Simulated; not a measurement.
The system is TlBi2.

```
CELL_PARAMETERS angstrom
5.70866 0.00000 0.00000
-2.85433 4.94385 0.00000
0.00000 0.00000 3.39376
ATOMIC_POSITIONS crystal
Bi 0.33333 0.66667 0.50000
Bi 0.66667 0.33333 0.50000
Tl 0.00000 0.00000 0.00000
```

The cell is a database's computed one.

```yaml
Program: an electronic-structure code
Task: relaxation of cell and atoms
Functional: RPBE
Potentials_or_basis: built-in PAW
Cutoff: "420 eV (not typed: the program's choice for these potentials)"
k_mesh: 6 × 6 × 8
Occupations: fermi-dirac, width 0.05 eV
Spin: no spin polarisation
```

At the start: volume 31.93 Å³/atom.

How do energy, volume and symmetry change on relaxing?

It ends after 5 steps and the volume is 33.86 Å³/atom (+6.0 %); space group P6/mmm (No. 191, to 0.05 Å).

Step by step:
| step | energy change (eV) | largest force (eV/Å) | volume (Å³) |
| --- | --- | --- | --- |
| 1 | 0.0000 | 0.0000 | 95.78 |
| 2 | -0.0384 | 0.0000 | 101.81 |
| 3 | -0.0388 | 0.0000 | 101.60 |
| 4 | -0.0389 | 0.0000 | 101.57 |
| 5 | -0.0401 | 0.0000 | 101.57 |

Final structure:
```xyz
3
Lattice="5.8342 0.0000 0.0000 -2.9171 5.0526 0.0000 0.0000 0.0000 3.4456" Properties=species:S:1:pos:R:3 pbc="T T T"
Bi    0.0000    3.3684    1.7228
Bi    2.9171    1.6842    1.7228
Tl    0.0000    0.0000    0.0000
```

Caveat: the plane-wave basis is chosen anew once the cell has moved, so the energies of steps on either side of that aren't comparable; the PAW data sets come from PBE, with cores solved anew for the run's functional, which leaves a small shift of forces and pressure.

Time and hardware: a run of the RPBE cell relaxation behind this (3 atoms in its input) took 25 s (wall time) on one thread of Intel Xeon at 2.3 GHz, with a peak memory of 0.46 GiB. Command: `dft run input.yaml --threads 1 --pin off --max-ram 3584MiB --backend cpu --events-out ev --progress --plain --runs-dir out`. The host was shared, and the program was a development build.
